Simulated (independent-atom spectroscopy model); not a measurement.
# In₂HgSe₄: neutron scattering length density

Material: In₂HgSe₄, density 6.32 g/cm³ (from a cell in the Crystallography Open Database). Calculated from tabulated bound coherent scattering lengths (real part) and cross sections, with absorption scaled as 1/v; nuclear scattering only. The compound holds a resonant absorber, so the scattering length and the 1/v rule are uncertain.

Input settings:

```yaml
task: "neutron"
elements: ["In", "Hg", "Se"]
counts: [2, 1, 4]
density: 6.32   # g/cm^3
wavelength: 1.54   # A
hydrogen: "none present"
```

Wavelength 1.54 Å.

- Scattering length density: 2.68 × 10⁻⁶ Å⁻²
- Critical q: 0.0116 Å⁻¹
- Absorption coefficient: 3.52 cm⁻¹
- Incoherent coefficient: 0.0457 cm⁻¹
- N × coherent cross section (no crystal structure): 0.287 cm⁻¹
- 1/e length, absorption and incoherent: 2.80 mm
- X-ray scattering length density at Cu Kα (rₑNΣf₁, Henke): 44.2 × 10⁻⁶ Å⁻²
